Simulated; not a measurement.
The system is ThP.

```xyz
2
Lattice="0.0000 2.9120 2.9120 2.9120 0.0000 2.9120 2.9120 2.9120 0.0000" Properties=species:S:1:pos:R:3 pbc="T T T"
Th    2.9542    2.9053    2.8808
P    -0.0633    0.0121    0.0366
```

The cell isn't the ideal one: atoms moved at random, drawn with an rms of 0.1 Å.

Base run:

- Program: an electronic-structure code
- Functional: LDA
- Potentials or basis: all-electron LAPW, scalar-relativistic
- Cutoff: 178 eV (chosen from the basis error)
- Basis error allowed: 0.001 eV/atom
- k mesh: 8 × 8 × 8
- Occupations: gaussian, width 0.02 eV
- Spin: no spin polarisation

Its results: band gap on the k mesh none (metal or under the smearing width); pressure -2.3 GPa; largest force 1.000 eV/Å.

Task: The run is repeated on the same cell with these changes: functional from LDA to PBE. What comes out?

Result: Band gap on the k mesh none (metal or under the smearing width); pressure 2.6 GPa; largest force 1.039 eV/Å.

PBE binds less tightly than LDA, so the same cell stands under more pressure.

Caveats: spin-orbit coupling is left out, which moves the levels of the heavy elements; forces of over 1 eV/Å show positions far from the minimum, so gaps and moduli don't describe the material at rest.

Wall-clock times with 2 atoms in the input: LDA single point, 35 s; PBE single point, 36 s. They ran on 2 threads of Arm Neoverse V2. The times give a sense of scale, and aren't a controlled comparison. The hosts were shared with other jobs. The program was a development build.
